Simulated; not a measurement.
**AgI: the effect of functional**

Crystal: AgI.

```
I Ag
1.0
     0.00000    3.25793    3.25793
     3.25793    0.00000    3.25793
     3.25793    3.25793    0.00000
I Ag
1 1
Cartesian
  4.8869 4.8869 4.8869
  0.0000 0.0000 0.0000
```

Measurements of this composition are mostly on another form, of space group No. 229.

The cell isn't the ideal one: volume scaled by 1.02.

Alike in all runs:

| Quantity | Value |
| --- | --- |
| Program | unnamed code |
| Task | single point |
| Potentials or basis | built-in PAW |
| k mesh | 7 × 7 × 7 |
| Occupations | fermi-dirac, width 0.05 eV |
| Spin | no spin polarisation |

```csv
functional,cutoff,gap on the mesh (eV),pressure (GPa)
LDA,420 eV (not typed: the program's choice for these potentials),1.05,-2.6
PBEsol,420 eV (not typed: the program's choice for these potentials),1.20,-1.0
r2SCAN,500 eV (not typed: the program's choice for these potentials),?,?
```

Q: What does the run with functional r2SCAN give?

A: gap on the mesh 1.82 eV; pressure 0.9 GPa.

Caveats: odd divisions of the mesh miss points on the zone boundary, where band edges often lie, so the gap on the mesh can be too wide; spin-orbit coupling is left out, which moves the levels of the heavy elements; the PAW data sets come from PBE, with cores solved anew for the run's functional, which leaves a small shift of forces and pressure.

Runs at the PBE level aren't shown here.

Wall times with 2 atoms in the input: PBEsol single point, 5.7 s; LDA single point, 6.7 s; r2SCAN single point, 9.1 s. They ran on 2 threads of Intel Xeon at 2.5 GHz (Skylake/Cascade Lake). The times give a sense of scale, and aren't a controlled comparison. The hosts were shared with other jobs. The program was a development build.
